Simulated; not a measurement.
# NaCoO2 (R-3m): further runs

One crystal, NaCoO2, is run at these levels: PBEsol+D4, RPBE+D3(BJ), RPBE+D4; tasks: relaxation of cell and atoms.

Program: an electronic-structure code. These are calculated values, not measurements. Logs are shortened: lines on timing, memory, paths and dates and some standing lists are left out, and cuts for length are marked.

### 1 The structure

Symmetry: R-3m, No. 166, trigonal system. Conventional cell: a = 2.881 Å, b = 2.881 Å, c = 15.440 Å, α = 90.00°, β = 90.00°, γ = 120.00°. Around Co (site symmetry -3m) lie 6 O at 1.93 Å. Na (site symmetry -3m) has 6 O at 2.30 Å as nearest neighbours. O (site symmetry 3m) has 3 Co at 1.93 Å as nearest neighbours.

The cell is a database's computed one.

### 2 Relaxation of cell and atoms, PBEsol+D4, collinear spin, ferromagnetic start

The input, input.yaml:

```yaml
crystal:
  lattice:
    - [1.4406845822, 0.8317796313, 5.146655142]
    - [-1.4406845822, 0.8317796313, 5.146655142]
    - [0.0, -1.6635592627, 5.146655142]
  atoms:
    - { symbol: Co, position: [0.5, 0.5, 0.5], spin: 2.0 }
    - { symbol: Na, position: [0.0, 0.0, 0.0] }
    - { symbol: O, position: [0.76940706, 0.76940706, 0.76940706] }
    - { symbol: O, position: [0.23059294, 0.23059294, 0.23059294] }
hamiltonian:
  xc: pbesol
  pseudopotentials: { kind: paw }
  dispersion: d4
magnetization:
  spin_polarized: true
kpoints:
  mp_grid: { grid: [11, 11, 11] }
scf:
  occupations: { method: fermi_dirac, width: 0.05 }
output:
  forces: true
  stress: true
  write_density: true
  write_potential: true
  elf: true
  volumetric_format: npy
relax:
  f_tol: 0.01
  max_steps: 40
  cell: { stress_tol: 0.05 }
```

Potentials or basis: built-in PAW.

Run with:

```
dft run input.yaml --threads 2 --pin off --max-ram 5632MiB --backend cpu --events-out ev --progress --plain --runs-dir out
```

What it wrote:

```text
Warning: RAYON_NUM_THREADS=2 ignored (pool sized by the plan → 2); use --threads N
basis.fft_grid_basis auto: the FFT boxes are laid along the combinations [[1, -1, 0], [0, 1, 0], [0, -1, 1]] of the cell's own vectors, 2.881, 5.409 and 2.881 Å long. The dense box has 20×40×20 points. Along the cell's own vectors, as sized, it would have 40×40×40, 4.00 times as many. Of the 12 symmetry operations that the crystal satisfies within crystal.symmetry.tolerance (time reversal apart; of a slab, those that keep its plane) the dense box along the cell's own vectors carries 12, and the one as laid loses 8 of those. basis.fft_grid_basis: typed keeps the cell's own vectors: state it where this run's energies or levels are differenced outside the engine with another run's, or held beside a run that keeps those vectors. Those combinations have planes normal to reciprocal vector 3, as the cell's own vectors have. Each planar average written beside output.write_density, output.write_potential has a row for each plane of the box: 20. The volumetric files lie along those combinations, not along the cell's own vectors: a cube or XSF file states them, and fields.json those of NumPy files.
Engine: dft, x86_64-unknown-linux-gnu
Pseudopotentials: kind: paw
Pseudopotential: Co, paw, valence charge 17, recommended cutoff 420 eV (normal), Co.paw
Pseudopotential: Na, paw, valence charge 9, recommended cutoff 420 eV (normal), Na.paw
Pseudopotential: O, paw, valence charge 6, recommended cutoff 420 eV (normal), O.paw
Functional definition: PBEsol
  exchange = pbesol_x
  correlation = pbesol_c
Crystal: 4 atoms, lattice volume = 37.004 Å³
Basis set: ecut = 420 eV, 701 PW (Γ), FFT grids on a1−a2, a2, −a2+a3, exchange–correlation on 40×80×40 points (8 copies of the dense FFT grid, shifted against one another)
Bands: 24, of which v1, the nominal top of the filled ones, is band 19 counted from 1 (18 counted from 0)
Symmetry: 12 space group operations
Space group: R-3m (ITA 166), of the structure as read, at distance tolerance 3.3e-5 Å
Magnetic group: BNS 166.97 (UNI 1327), of the structure as read, at distance tolerance 3.3e-5 Å
k-points: 146 of 1331
Non-local potential: Co, projectors of the file, l = 0: 3, l = 1: 2, l = 2: 3, l = 3: 1
Non-local potential: Na, projectors of the file, l = 0: 3, l = 1: 2, l = 2: 1
Non-local potential: O, projectors of the file, l = 0: 2, l = 1: 2, l = 2: 1
PAW form: soft (Blöchl's): semilocal exchange-correlation on the pseudo side does not see the compensation charge
PAW frozen core: Co, regenerated for the run's functional, and the local potential with it (the file was generated under x = pbe(κ = 0.804, μ = 0.2195149727645171), c = pbe(β = 0.06672455060314922))
PAW frozen core: Na, regenerated for the run's functional, and the local potential with it (the file was generated under x = pbe(κ = 0.804, μ = 0.2195149727645171), c = pbe(β = 0.06672455060314922))
PAW frozen core: O, regenerated for the run's functional, and the local potential with it (the file was generated under x = pbe(κ = 0.804, μ = 0.2195149727645171), c = pbe(β = 0.06672455060314922))
PAW one-centre angular grid: Co, 590 points (default); XC on 64 Gauss nodes
PAW one-centre angular grid: Na, 110 points (default); XC on 64 Gauss nodes
PAW one-centre angular grid: O, 110 points (default); XC on 64 Gauss nodes
Initial density: superposition of atomic densities (chi_scale 0.1, normalization cell, long waves kept (reshape's long-wave potential 0.11 eV rms))
Starting moments: Σ|m| = 2 μB on 1 of 4 sites
Initial wavefunctions: pseudopotential atomic-orbital guess
Functional: x = pbesol(κ = 0.804, μ = 0.12345679012345678), c = pbesol(β = 0.046)
SCF iter   1: F=—  HF=-7690.002008 eV  |F-HF|=—  |Δ(HF+E_count)|=         —  Δρ=7.08e-2 (↑5.54e-2 ↓7.08e-2)  dr2=3.75e0  dr2_m=6.58e-2  M=1.668 μB ∫|m|=1.707 μB  β_m=0.30  ethr=3.10e-3  ⟨swp⟩=5.3  Hψ=27108  notcnv=0
Mixer restart at iter 1: flushing history
preconditioner: auto → Kerker (q_TF=auto, 2.740 Å⁻¹)  [metal: Δε(μ)=0.001 eV  Ē_g=16.194 eV  σ=0.050 eV  W_gap=0.00  n_scr=16 (ndim 8)  ℏωp=32.3 eV  f_vac=0.000  D(μ)=7.86/eV (n_scr^D=142)]
spin=Collinear: Kerker preconditioning applied to the charge; magnetization (m = ρ↑ − ρ↓) channel mixes plain (no charge-response kernel on spin).
SCF iter   2: F=—  HF=-7690.277031 eV  |F-HF|=—  |Δ(HF+E_count)|=   2.75e-1  Δρ=4.28e-2 (↑3.12e-2 ↓4.28e-2)  dr2=1.23e0  dr2_m=9.32e-2  M=1.582 μB ∫|m|=1.621 μB  β_m=0.45  ethr=3.10e-3  ⟨swp⟩=2.8  Hψ=15628  notcnv=0  defer=121
SCF iter   3: F=—  HF=-7690.472690 eV  |F-HF|=—  |Δ(HF+E_count)|=   1.96e-1  Δρ=3.93e-2 (↑2.83e-2 ↓3.93e-2)  dr2=3.55e-1  dr2_m=3.02e-1  M=1.216 μB ∫|m|=1.319 μB  β_m=0.73  ethr=3.10e-3  ⟨swp⟩=2.2  Hψ=12049  notcnv=0  defer=125
SCF iter   4: F=—  HF=-7690.713607 eV  |F-HF|=—  |Δ(HF+E_count)|=   2.41e-1  Δρ=4.46e-2 (↑4.17e-2 ↓4.46e-2)  dr2=8.56e-2  dr2_m=6.04e-1  M=0.659 μB ∫|m|=0.906 μB  β_m=0.42  ethr=9.35e-4  ⟨swp⟩=2.0  Hψ=10472  notcnv=0  defer=126
SCF iter   5: F=-7691.258055 eV  HF=-7691.457597 eV  |F-HF|=2.00e-1  |Δ(HF+E_count)|=         —  Δρ=7.41e-2 (↑7.41e-2 ↓6.96e-2)  dr2=3.79e-2  dr2_m=1.72e0  M=0.000 μB ∫|m|=0.102 μB  β_m=1.00  ethr=2.25e-4  ⟨swp⟩=2.1  Hψ=10162  notcnv=0  defer=122
Mixer restart at iter 5: flushing history
[... 91 lines left out ...]
SCF iter   3: F=—  HF=-7691.290400 eV  |F-HF|=—  |Δ(HF+E_count)|=   1.26e-9  Δρ=9.60e-7 (↑9.44e-7 ↓9.60e-7)  dr2=3.41e-10  dr2_m=3.71e-13  M=-0.000 μB ∫|m|=0.000 μB  β_m=0.49  ethr=1.63e-11  ⟨swp⟩=2.0  Hψ=9651  notcnv=0
SCF iter   4: F=—  HF=-7691.290400 eV  |F-HF|=—  |Δ(HF+E_count)|=  1.67e-10  Δρ=3.32e-7 (↑3.32e-7 ↓3.31e-7)  dr2=1.03e-10  dr2_m=6.63e-14  M=0.000 μB ∫|m|=0.000 μB  β_m=0.41  ethr=1.00e-12  ⟨swp⟩=2.0  Hψ=9763  notcnv=0
SCF iter   5: F=—  HF=-7691.290400 eV  |F-HF|=—  |Δ(HF+E_count)|=  3.27e-11  Δρ=9.09e-8 (↑8.75e-8 ↓9.09e-8)  dr2=6.68e-12  dr2_m=3.63e-14  M=0.000 μB ∫|m|=0.000 μB  β_m=0.52  ethr=1.00e-12  ⟨swp⟩=1.8  Hψ=8077  notcnv=0
SCF iter   6: F=-7691.290400 eV  HF=-7691.290400 eV  |F-HF|=9.09e-12  |Δ(HF+E_count)|=  2.73e-12  Δρ=8.80e-8 (↑8.80e-8 ↓7.83e-8)  dr2=8.43e-12  dr2_m=1.01e-14  M=0.000 μB ∫|m|=0.000 μB  ethr=1.00e-12  ⟨swp⟩=3.9  Hψ=27706  notcnv=0
the starting moments were not kept: the SCF closed with an absolute magnetisation of 8.3e-8 μB, where they sum to 2 μB in size (1 site). That is at most 0.1 of that sum. Measured as dr2_m measures the in/out step, that magnetisation stands 4.4e-15 eV from none, at or under the dr2_threshold of 4.0e-11 eV: it is no larger than a step whose dr2_m would equal this threshold.
SCF 7 converged in 6 iterations: F = -7691.290400 eV  dr2 = 8.43e-12
relax step   7: F+E_penalty+E_count = -7691.29039988 eV  Δ(F+E_penalty+E_count) = +7.550e-5 eV  max|allowed force component| = 1.467e-3 eV/Å  Δτ_max = 0.0000 Å  P = -0.014 GPa  Ω = 36.617 Å³  stress off target by 2.43e-2 GPa  SCF on the basis re-selected at this cell (its energy is not comparable with the rows above)  (6 SCF iters)
basis re-selected at this cell: Δ(F+E_penalty+E_count) = +7.550e-5 eV, ΔP = -0.002 GPa vs the last step (what re-selecting the basis moved, of the pressure what is left beyond the Pulay correction that the steps carried, after the strain that the cell walked since its last selection, with what the two solves' SCF thresholds leave and, on support functions, any second-order correction that the steps lacked; it is no measure of the basis error at this ecutwfc). This SCF's stress stands 2.43e-2 GPa from its target on what of the cell is left free (relax.cell.stress_tol is 5.00e-2 GPa) and its largest allowed force component is 1.47e-3 eV/Å (relax.f_tol is 1.00e-2 eV/Å): within both
SCF converged after 6 iterations
Magnetization: 0.0000 μB (19.0000 up, 19.0000 down)
Absolute magnetization: 0.0000 μB (∫|ρ↑−ρ↓|, with the PAW one-centre terms)
Spin contamination: 0.0000 ħ² per cell (⟨S²⟩ above its minimum at these occupations)
Per-site moments (μB) at R_I (Å): [(2.7691515020823142e-8, 0.7924185529277371), (6.872203144120438e-10, 0.9480079824495588), (-2.000864651907418e-8, 0.7924185529277371), (-2.0008646357799668e-8, 0.7924185529277371)]
Free energy (F): -7691.290400 eV
Harris-Foulkes:  -7691.290400 eV  (|F-HF|=9.09e-12)
Internal energy: -7691.290389 eV  (E = F + TS)
E sigma→0 (E₀):  -7691.290394 eV
Entropy (-TS):   -0.000011 eV (-0.003 meV/atom)
Fermi energy:    11.769845 eV
--- Per-component energies (eV) ---
  E_band       = -488.508038
  E_kinetic    = 923.836167
  E_local      = -5373.792493  (includes V_loc(G=0)·N_el)
  E_nonlocal   = 668.974167
  E_hartree    = 2162.566123
  E_xc         = -342.449078
  E_vxc        = -442.072209  (∫ρ·V_xc dr)
  E_paw        = -2037.422888  (= ΣΔE_a)
  E_vpaw       = -590.590819  (= ΣTr[D̂ρ^β])
  E_aug_tail   = 0.004733  (compensation charges beyond the density's cutoff)
  E_ewald      = -3692.927466
  E_disp       = -0.393343  (pairwise vdW)
  E_core_change = 0.313689  (= ΣΔE_core)
  E_smearing   = -0.000011  (= −TS)
  E_closure    = 0.000000  (closes the sum)
  Σ components = -7691.290400   (vs F -7691.290400, Δ=0.00e0)
--- Forces (eV/Å), atoms counted from 1 ---
  atom   1  Co     0.00000000    -0.00000000     0.00000000
  atom   2  Na     0.00000000     0.00000000     0.00000000
  atom   3  O      0.00000000     0.00000000    -0.00146671
  atom   4  O     -0.00000000    -0.00000000     0.00146671
  max |Σ_I F_I| component: 4.63e-18 eV/Å
--- Stress (GPa, compression-positive) ---
       -0.008242       0.000000       0.000000
        0.000000      -0.008242       0.000000
       -0.000000       0.000000      -0.024268
  P = ⅓ Tr σ = -0.0136 GPa (-0.136 kbar)
--- Band table (eV; the first three rows and the last of 292) ---
  k-point 0 ↑: bands = ["-83.5521", "-47.0077", "-47.0077", "-46.8577", "-39.7194", "-11.9301", "-11.6898", "-11.6898", "-8.9188", "-6.7989", "4.3093", "5.6716", "5.6716", "8.7198", "8.9323", "8.9323", "10.0333", "10.0333", "11.1053", "13.3106", "13.3106", "15.0784", "19.1574", "21.4129"]
  k-point 1 ↑: bands = ["-83.5517", "-47.0126", "-47.0089", "-46.8569", "-39.7163", "-11.9172", "-11.7249", "-11.6956", "-8.8102", "-6.8125", "4.4450", "5.5469", "5.7240", "8.3095", "8.6411", "8.8126", "10.2069", "10.2811", "11.1345", "13.0694", "13.2532", "15.4486", "19.5132", "21.5762"]
  k-point 2 ↑: bands = ["-83.5505", "-47.0259", "-47.0120", "-46.8549", "-39.7077", "-11.8824", "-11.8142", "-11.7113", "-8.5138", "-6.8477", "4.8014", "5.2991", "5.8644", "7.1526", "8.1501", "8.9044", "10.3450", "10.6235", "11.1748", "12.5896", "13.1413", "16.3592", "20.2203", "22.0426"]
  k-point 145 ↓: bands = ["-83.5517", "-47.0126", "-47.0089", "-46.8570", "-39.7162", "-11.9702", "-11.7230", "-11.6957", "-8.5236", "-7.1042", "5.1900", "5.4289", "5.7465", "7.7275", "8.3019", "8.5928", "10.1801", "10.2746", "11.2665", "13.0518", "13.2953", "17.0070", "18.6368", "20.8869"]
--- Relaxed structure (5 steps of the walk, 5 accepted, 2 SCFs on fresh bases) ---
  F+E_penalty+E_count = -7691.29039988 eV   max|allowed force component| = 1.467e-3 eV/Å   (the final SCF, on the basis selected at the relaxed cell)
  cell:  # Å, volume = 36.6167 Å³
    - [1.4408476275442215, 0.8318737656074012, 5.091581430011667]
    - [-1.4408476275442215, 0.8318737656074012, 5.091581430011667]
    - [-4.995065912159374e-34, -1.663747531264268, 5.091581430003585]
  atoms:
    - { symbol: Co, position: [0.5, 0.5, 0.5] }
    - { symbol: Na, position: [2.8307641159699164e-20, 2.830764115969917e-20, 2.830764115694967e-20] }
    - { symbol: O, position: [0.770462619862114, 0.770462619862114, 0.7704626198621138] }
    - { symbol: O, position: [0.2295373801378862, 0.2295373801378862, 0.22953738013788613] }
```

Wall time 44 s (2 threads of Intel Xeon Platinum 8488C (Sapphire Rapids), shared host); peak memory 0.56 GiB.

Results:

* Free energy: -7691.2904 eV
* Relaxed volume: 9.15 Å³/atom
* Relaxed cell: a = 5.357 Å, b = 5.357 Å, c = 5.357 Å, α = 31.21°, β = 31.21°, γ = 31.21°
* Space group after relaxing (to 0.05 Å): R-3m (No. 166)
* Energy gained by relaxing: 3.0 meV/atom
* Ionic steps: 7
* Pressure after relaxing: 0.0 GPa
* Band gap on the k mesh: 0.87 eV, indirect (least direct gap 0.98 eV)
* Net moment: 0.00 μB per cell
* Absolute moment: 0.00 μB per cell

Step by step:
```
step  energy change (eV)  largest force (eV/Å)  volume (Å³)
   1              0.0000                0.4138        37.00
   2             -0.0101                0.1931        36.85
   3             -0.0137                0.0020        36.62
   4             -0.0137                0.0011        36.63
   5             -0.0120                0.0006        36.63
   6             -0.0120                0.0015        36.62
   7             -0.0120                0.0015        36.62
```

Final structure:
```xyz
4
Lattice="1.4408 0.8319 5.0916 -1.4408 0.8319 5.0916 0.0000 -1.6637 5.0916" Properties=species:S:1:pos:R:3 pbc="T T T"
Co    0.0000    0.0000    7.6374
Na    0.0000    0.0000    0.0000
O     0.0000    0.0000   11.7686
O     0.0000    0.0000    3.5061
```

Caveat: the starting moments collapsed, and a magnetic state may lie lower; odd divisions of the mesh miss points on the zone boundary, where band edges often lie, so the gap on the mesh can be too wide; the plane-wave basis is chosen anew once the cell has moved, so the energies of steps on either side of that aren't comparable; the pressure holds a Pulay correction of +0.8 GPa for the finite cutoff; the PAW data sets come from PBE, with cores solved anew for the run's functional, which leaves a small shift of forces and pressure; the starting moments weren't kept.

### 3 Relaxation of cell and atoms, RPBE+D3(BJ), collinear spin, ferromagnetic start

input.yaml, as its differences from that of step 2:

```diff
@@ -11,5 +11,5 @@
 hamiltonian:
-  xc: pbesol
+  xc: rpbe
   pseudopotentials: { kind: paw }
-  dispersion: d4
+  dispersion: d3bj
 magnetization:
@@ -23,6 +23,2 @@
   stress: true
-  write_density: true
-  write_potential: true
-  elf: true
-  volumetric_format: npy
 relax:
```

Potentials or basis: built-in PAW.

Run with:

```
dft run input.yaml --threads 2 --pin off --max-ram 5632MiB --backend cpu --events-out ev --progress --plain --runs-dir out
```

Run time: 42 s. Hardware: 2 threads of Intel Xeon Platinum 8488C (Sapphire Rapids), shared host; peak memory 0.59 GiB.

Results (log left out):

```
Free energy                            : -7763.1747 eV
Relaxed volume                         : 8.70 Å³/atom
Relaxed cell                           : a = 5.216 Å, b = 5.216 Å, c = 5.216 Å, α = 31.69°, β = 31.69°, γ = 31.69°
Space group after relaxing (to 0.05 Å) : R-3m (No. 166)
Energy gained by relaxing              : 19.6 meV/atom
Ionic steps                            : 8
Pressure after relaxing                : 0.0 GPa
Band gap on the k mesh                 : 1.15 eV
Net moment                             : 0.00 μB per cell
Absolute moment                        : 0.00 μB per cell
```

Step by step:
| step | energy change (eV) | largest force (eV/Å) | volume (Å³) |
| --- | --- | --- | --- |
| 1 | 0.0000 | 0.0813 | 37.00 |
| 2 | -0.0604 | 0.0291 | 35.94 |
| 3 | -0.0849 | 0.0003 | 34.74 |
| 4 | -0.0847 | 0.0014 | 34.85 |
| 5 | -0.0785 | 0.0023 | 34.85 |
| 6 | -0.0788 | 0.0271 | 34.78 |
| 7 | -0.0788 | 0.0003 | 34.78 |
| 8 | -0.0785 | 0.0003 | 34.78 |

Final structure:
```
Co Na O
1.0
     1.42416    0.82224    4.95031
    -1.42416    0.82224    4.95031
     0.00000   -1.64448    4.95031
Co Na O
1 1 2
Cartesian
  0.0000 0.0000 7.4255
  0.0000 0.0000 0.0000
  0.0000 0.0000 11.3992
  0.0000 0.0000 3.4517
```

Caveat: the starting moments collapsed, and a magnetic state may lie lower; odd divisions of the mesh miss points on the zone boundary, where band edges often lie, so the gap on the mesh can be too wide; the plane-wave basis is chosen anew once the cell has moved, so the energies of steps on either side of that aren't comparable; the pressure holds a Pulay correction of +0.7 GPa for the finite cutoff; the PAW data sets come from PBE, with cores solved anew for the run's functional, which leaves a small shift of forces and pressure; the starting moments weren't kept. A k mesh can miss the band edges.

### 4 Relaxation of cell and atoms, RPBE+D4, collinear spin, ferromagnetic start

input.yaml, as its differences from that of step 3:

```diff
@@ -13,3 +13,3 @@
   pseudopotentials: { kind: paw }
-  dispersion: d3bj
+  dispersion: d4
 magnetization:
```

Run with:

```
dft run input.yaml --threads 2 --pin off --max-ram 5632MiB --backend cpu --events-out ev --progress --plain --runs-dir out
```

It took 40 s on 2 threads of Intel Xeon Platinum 8488C (Sapphire Rapids), shared host; peak memory 0.56 GiB.

The run converged. Its results:

```yaml
Free_energy: -7760.0575 eV
Relaxed_volume: 9.60 Å³/atom
Relaxed_cell: a = 5.474 Å, b = 5.474 Å, c = 5.474 Å, α = 30.91°, β = 30.91°, γ = 30.91°
Space_group_after_relaxing_to_0.05_Å: R-3m (No. 166)
Energy_gained_by_relaxing: 5.9 meV/atom
Ionic_steps: 7
Pressure_after_relaxing: 0.0 GPa
Band_gap_on_the_k_mesh: 0.99 eV
Net_moment: 0.00 μB per cell
Absolute_moment: 0.00 μB per cell
```

The path:
| step | energy change (eV) | largest force (eV/Å) | volume (Å³) |
| --- | --- | --- | --- |
| 1 | 0.0000 | 0.0635 | 37.00 |
| 2 | -0.0134 | 0.0568 | 37.58 |
| 3 | -0.0174 | 0.0057 | 38.28 |
| 4 | -0.0172 | 0.0003 | 38.32 |
| 5 | -0.0235 | 0.0008 | 38.32 |
| 6 | -0.0233 | 0.0007 | 38.40 |
| 7 | -0.0236 | 0.0006 | 38.40 |

Final structure:
```yaml
crystal:
  lattice:
    - [1.45879, 0.84223, 5.20868]
    - [-1.45879, 0.84223, 5.20868]
    - [0.00000, -1.68447, 5.20868]
  atoms:
    - { symbol: Co, position: [0.50000, 0.50000, 0.50000] }
    - { symbol: Na, position: [0.00000, 0.00000, 0.00000] }
    - { symbol: O, position: [0.77016, 0.77016, 0.77016] }
    - { symbol: O, position: [0.22984, 0.22984, 0.22984] }
```

Caveat: the starting moments collapsed, and a magnetic state may lie lower; odd divisions of the mesh miss points on the zone boundary, where band edges often lie, so the gap on the mesh can be too wide; the plane-wave basis is chosen anew once the cell has moved, so the energies of steps on either side of that aren't comparable; the pressure holds a Pulay correction of +0.6 GPa for the finite cutoff; the PAW data sets come from PBE, with cores solved anew for the run's functional, which leaves a small shift of forces and pressure; the starting moments weren't kept.
